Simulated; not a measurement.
# CaGaSiH: equation of state

An exercise on one series of results from a longer session: the logs are not shown, and one member is left open.

Method: DFT PBEsol, scalar-relativistic.

## Starting point

It takes space group P3m1 (No. 156, trigonal). The conventional cell has a = 4.091 Å, b = 4.091 Å, c = 4.763 Å, α = 90.00°, β = 90.00°, γ = 120.00°. Ca (site symmetry 3m) is surrounded by 3 H at 2.39 Å. Ga (site symmetry 3m) has 1 H at 1.75 Å and 3 Si at 2.43 Å in its first shell of neighbours. Around Si (site symmetry 3m) lie 3 Ga at 2.43 Å. H (site symmetry 3m) is surrounded by 1 Ga at 1.75 Å and 3 Ca at 2.39 Å.

Structure file:

```cif
data_structure
_symmetry_space_group_name_H-M 'P3m1'
_symmetry_Int_Tables_number 156
_cell_length_a 4.0911
_cell_length_b 4.0911
_cell_length_c 4.7628
_cell_angle_alpha 90.000
_cell_angle_beta 90.000
_cell_angle_gamma 120.000
_cell_volume 69.04
loop_
_atom_site_label
_atom_site_type_symbol
_atom_site_symmetry_multiplicity
_atom_site_Wyckoff_symbol
_atom_site_fract_x
_atom_site_fract_y
_atom_site_fract_z
_atom_site_occupancy
Ca1 Ca 1 b 0.33333 0.66667 0.00000 1
Ga1 Ga 1 a 0.00000 0.00000 0.55680 1
Si1 Si 1 c 0.66667 0.33333 0.43370 1
H1 H 1 a 0.00000 0.00000 0.92500 1
```

The file gives the conventional cell by its symmetry; the runs use the cell typed in the input.

Atoms are numbered in the order of the input: Ca1, Ga2, Si3, H4.

The first run:

File input.yaml:

```yaml
crystal:
  lattice:
    - [4.0075862015, 0.0, 0.0]
    - [-2.0037931007, 3.4706714584, 0.0]
    - [0.0, 0.0, 4.6655727186]
  atoms:
    - { symbol: Ca, position: [0.3333333333, 0.6666666667, 0.0] }
    - { symbol: Ga, position: [0.0, 0.0, 0.5568] }
    - { symbol: Si, position: [0.6666666667, 0.3333333333, 0.4337] }
    - { symbol: H, position: [0.0, 0.0, 0.925] }
kpoints:
  mp_grid: { grid: [8, 8, 6] }
  band_path:
    path:
      - [0.0, 0.0, 0.0]
      - [0.5, 0.0, 0.0]
      - [0.3333333333, 0.3333333333, 0.0]
      - [0.0, 0.0, 0.0]
      - [0.0, 0.0, 0.5]
      - [0.5, 0.0, 0.5]
      - [0.3333333333, 0.3333333333, 0.5]
      - [0.0, 0.0, 0.5]
      - [0.5, 0.0, 0.5]
    npoints: 5
scf:
  occupations: { method: fermi_dirac, width: 0.02 }
hamiltonian:
  xc: pbesol
  pseudopotentials: { kind: all_electron, lapw: { basis_error: 0.001 } }
output:
  forces: true
  stress: true
  eigenvalues: true
```

Run with:

```console
dft run input.yaml --threads 1 --pin off --max-ram 4096MiB --backend cpu --events-out ev --progress --plain --runs-dir out
```

Among the steps run: Volume × 0.94, LAPW; Volume × 0.94, PAW; Volume × 0.94, crystal datasets; Volume × 0.98, LAPW; Volume × 0.98, PAW; Volume × 0.98, crystal datasets; Volume × 1.01, LAPW; Volume × 1.01, PAW; Volume × 1.01, crystal datasets; Volume × 1.04, LAPW; Volume × 1.04, PAW; Volume × 1.04, crystal datasets.

One of the session's tables, all rows but one given; the rest of the session is left out.

```
          method  volume (Å³/atom)  gap on the k mesh (eV)  largest force (eV/Å)
            LAPW            16.223                    0.08                 0.171
            LAPW            16.914                    0.13                 0.063
            LAPW            17.432                    0.17                 0.041
            LAPW            17.949                    0.19                 0.072
             PAW            16.223                    0.08                 0.173
             PAW            16.914                    0.13                 0.064
             PAW            17.432                       ?                     ?
             PAW            17.949                    0.19                 0.070
crystal datasets            16.223                    0.08                 0.171
crystal datasets            16.914                    0.13                 0.063
crystal datasets            17.432                    0.17                 0.041
crystal datasets            17.949                    0.19                 0.071
```

Estimate the missing values for PAW, 17.432.

As computed: gap on the k mesh (eV): 0.16; largest force (eV/Å): 0.041. In the column «gap on the k mesh (eV)» it lies between crystal datasets, 16.914 (0.13) and LAPW, 17.432 (0.17).

Limits of these values: Warnings in the runs' records: crystal datasets made.

Time and hardware: 12 timed runs behind this (inputs of 4 atoms) took 7.7 to 82 s of wall time each (median 23 s), on one thread of Arm Neoverse V2. The hosts were shared, and the program was a development build.
